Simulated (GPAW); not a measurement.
Crystal: Al2Cu.

```
Cu Al
1.0
    -2.03034    2.03034    2.85109
     2.03034   -2.03034    2.85109
     2.03034    2.03034   -2.85109
Cu Al
1 2
Direct
  0.50000 0.50000 0.00000
  0.25000 0.75000 0.50000
  0.75000 0.25000 0.50000
```

The cell comes from a database or a generator and needn't be the stable form of this composition.

```yaml
Program: GPAW 26.7.0
Task: relaxation of cell and atoms
Functional: PBEsol
Dispersion: D3(BJ)+ATM
Potentials_or_basis: PAW data sets generated in the run's folder for this functional
Cutoff: 600 eV
Basis: pw
k_mesh: 8 × 8 × 8
Occupations: fermi-dirac, width 0.05 eV
Spin: no spin polarisation
```

At the start: pressure -2.7 GPa; volume 15.67 Å³/atom.

Where does the relaxation end?

Over 6 steps the energy falls by 3.6 meV/atom and the volume is 15.29 Å³/atom (-2.4 %); space group Fm-3m (No. 225, to 0.05 Å).

Step by step:
```csv
step,energy change (eV),largest force (eV/Å),pressure (GPa),volume (Å³)
1,0.0000,0.0000,-2.72,47.01
2,-0.0029,0.0000,-2.34,46.83
3,-0.0107,0.0000,0.12,45.77
4,-0.0108,0.0000,0.04,45.80
5,-0.0108,0.0000,-0.06,45.84
6,-0.0109,0.0000,-0.12,45.86
```

Final structure:
```
Cu Al
1.0
    -2.01012    2.01012    2.83775
     2.01012   -2.01012    2.83775
     2.01012    2.01012   -2.83775
Cu Al
1 2
Direct
  0.50000 0.50000 0.00000
  0.25000 0.75000 0.50000
  0.75000 0.25000 0.50000
```

Caveat: with this Cu data set, volumes or pressures lay over 1.5 % or 2 GPa off other programs in two to four cells of ten; the real-space grid changes only in steps as the cell moves; pairwise dispersion overbinds metals, which lowers pressure and volume.

The GPAW run behind this (3 atoms in its input) took 3.6 min (wall time) on one thread of Arm Neoverse V1. The host was shared with other jobs, which can slow a run.
